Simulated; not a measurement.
A sound run on IrOs (P-6m2), no spin polarisation (DFT, PBEsol, PAW with the program's default frozen-core files, scalar-relativistic):

```yaml
crystal:
  lattice:
    - [2.7436214815, 0.0, 0.0]
    - [-1.3718107407, 2.3760459013, 0.0]
    - [0.0, 0.0, 4.36088301]
  atoms:
    - { symbol: Os, position: [0.0, 0.0, 0.0] }
    - { symbol: Ir, position: [0.3333333333, 0.6666666667, 0.5] }
kpoints:
  mp_grid: { grid: [14, 14, 8] }
scf:
  occupations: { method: fermi_dirac, width: 0.05 }
  lower_state_search: "off"
hamiltonian:
  xc: pbesol
  pseudopotentials: { kind: paw }
output:
  forces: true
  stress: true
  eigenvalues: true
  populations: true
  dos: { projected: true, de: 0.1, e_range: [-8, 5] }
  write_density: true
  write_potential: true
  elf: true
  volumetric_format: npy
```

It converged in 6 iterations. The run has no spin polarisation. Pressure -6.82 GPa.

The input is then changed, output keys apart:

```diff
+basis:
+  xc_grid: 1
+  ecutwfc: "350 eV"
```

Question: How does the run end?

Answer: The run converged. Free energy -23050.0285 eV against -23050.0458 eV, cell moment 0.00 μB, pressure -6.88 GPa. These settings were drawn wide on purpose, so the numbers show their effect and aren't offered as converged values.
```
Warning: basis.ecutwfc = 350 eV is below the records' recommended 420 eV, and the density's cutoff is lower with it unless basis.ecutrho_ratio is high enough to keep the records' density cutoff: compare with a run at a higher cutoff
Engine: dft
Pseudopotentials: kind: paw
Pseudopotential: Os, paw, valence charge 16, recommended cutoff 420 eV (normal), Os.paw
Pseudopotential: Ir, paw, valence charge 17, recommended cutoff 420 eV (normal), Ir.paw
Functional definition: PBEsol
  exchange = pbesol_x
  correlation = pbesol_c
Crystal: 2 atoms, lattice volume = 28.428 Å³
Basis set: ecut = 350 eV, 403 PW (Γ)
Bands: 21, of which v1, the nominal top of the filled ones, is band 17 counted from 1 (16 counted from 0)
Symmetry: 12 space group operations
Space group: P-6m2 (ITA 187), of the structure as read, at distance tolerance 3.1e-5 Å
k-points: 120 of 1568 (time reversal used)
Non-local potential: Os, projectors of the file, l = 0: 3, l = 1: 2, l = 2: 2, l = 3: 1
Non-local potential: Ir, projectors of the file, l = 0: 3, l = 1: 2, l = 2: 2, l = 3: 1
PAW form: soft (Blöchl's): semilocal exchange-correlation on the pseudo side does not see the compensation charge
PAW frozen core: Os, regenerated for the run's functional, and the local potential with it (the file was generated under x = pbe(κ = 0.804, μ = 0.2195149727645171), c = pbe(β = 0.06672455060314922))
PAW frozen core: Ir, regenerated for the run's functional, and the local potential with it (the file was generated under x = pbe(κ = 0.804, μ = 0.2195149727645171), c = pbe(β = 0.06672455060314922))
PAW one-centre angular grid: Os, 590 points (default); XC on 64 Gauss nodes
[...]
--- Forces (eV/Å), atoms counted from 1 ---
  atom   1  Os    -0.00000000     0.00000000     0.00000000
  atom   2  Ir     0.00000000    -0.00000000     0.00000000
  max |Σ_I F_I| component: 5.55e-17 eV/Å
--- Stress (GPa, compression-positive) ---
       -7.031163       0.000000       0.000000
       -0.000000      -7.031163       0.000000
        0.000000       0.000000      -6.591846
  P = ⅓ Tr σ = -6.8847 GPa (-68.847 kbar)
--- Band table (eV; the first three rows and the last of 120) ---
  k-point 0: bands = ["-67.4566", "-61.0986", "-24.4120", "-24.0078", "-24.0078", "-20.5531", "-20.0946", "-20.0946", "14.4272", "17.5595", "21.8579", "21.8579", "22.1865", "23.0479", "23.0479", "23.3465", "23.3465", "25.0974", "26.5412", "26.5412", "33.4972"]
  k-point 1: bands = ["-67.4566", "-61.0987", "-24.4048", "-24.0077", "-24.0077", "-20.5638", "-20.0949", "-20.0949", "14.6139", "17.5794", "21.7777", "21.7777", "22.0816", "22.8340", "22.8340", "23.6832", "23.6832", "24.4659", "26.5554", "26.5554", "34.3862"]
  k-point 2: bands = ["-67.4566", "-61.0989", "-24.3874", "-24.0073", "-24.0073", "-20.5901", "-20.0955", "-20.0955", "15.1475", "17.5846", "21.6491", "21.6491", "21.8028", "22.5246", "22.5246", "23.1881", "24.2877", "24.2877", "26.5224", "26.5224", "36.4703"]
  k-point 119: bands = ["-67.4142", "-61.0375", "-24.4371", "-24.3504", "-24.2964", "-20.6370", "-20.5320", "-20.4859", "19.2314", "19.3164", "20.3306", "20.3745", "21.4171", "21.9941", "23.5871", "23.8047", "26.1160", "26.7933", "32.2145", "33.0056", "33.9150"]
--- Löwdin populations: 2 sites ---
  site symbol       q [e]
     0     Os     15.8414
     1     Ir     16.7588
  spilling = 0.012115 (of n_electrons = 33.000000)
```

Time and hardware: of two timed runs behind this (inputs of 2 atoms), the shorter needed 6.2 s of wall time and the longer 7.5 s, on one thread of Arm Neoverse V1. Launch command: `dft run input.yaml --threads 1 --pin off --max-ram 3072MiB --backend cpu --events-out ev --progress --plain --runs-dir out`. The hosts were shared, so the times are rough. The program was a development build.
